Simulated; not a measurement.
Input and command of a calculation (plane waves; scalar-relativistic PAW potentials unless the input names others):

```yaml
crystal:
  lattice:
    - [3.1407285108, 0.0, 0.0]
    - [-1.5703642554, 2.7199506767, 0.0]
    - [0.0, 0.0, 28.0139064959]
  atoms:
    - { symbol: Mo, position: [0.6666666667, 0.3333333333, 0.0] }
    - { symbol: Mo, position: [0.3333333333, 0.6666666667, 0.775531177] }
    - { symbol: Mo, position: [0.3333333333, 0.6666666667, 0.224468823] }
    - { symbol: S, position: [0.3333333333, 0.6666666667, 0.051198831] }
    - { symbol: S, position: [0.6666666667, 0.3333333333, 0.8267348163] }
    - { symbol: S, position: [0.6666666667, 0.3333333333, 0.2756221763] }
    - { symbol: S, position: [0.3333333333, 0.6666666667, 0.9398770298] }
    - { symbol: S, position: [0.6666666667, 0.3333333333, 0.7154536845] }
    - { symbol: S, position: [0.6666666667, 0.3333333333, 0.1643410445] }
basis:
  ecutwfc: 420
kpoints:
  mp_grid: { grid: [12, 12, 1] }
hamiltonian:
  xc: pbesol
scf:
  occupations: { method: gaussian, width: 0.05 }
  max_iter: [1, 2]
output:
  forces: true
  eigenvalues: true
  stress: true
```

```bash
dft run input.yaml --threads 2 --pin off --max-ram 5120MiB --backend cpu --events-out ev --progress --plain --runs-dir out
```

Question: What will the program do with this input?

Answer: The program refuses it, because of a value of the wrong type (scf.max_iter: not typed → [1, 2]). Without that key it is accepted.

Abridged log:
```
Error: YAML parse error: error: line 24 column 13: expected string scalar
  --> <input>:24:13
   |
22 | scf:
23 |   occupations: { method: gaussian, width: 0.05 }
24 |   max_iter: [1, 2]
   |             ^ expected string scalar
25 | output:
26 |   forces: true
   |
```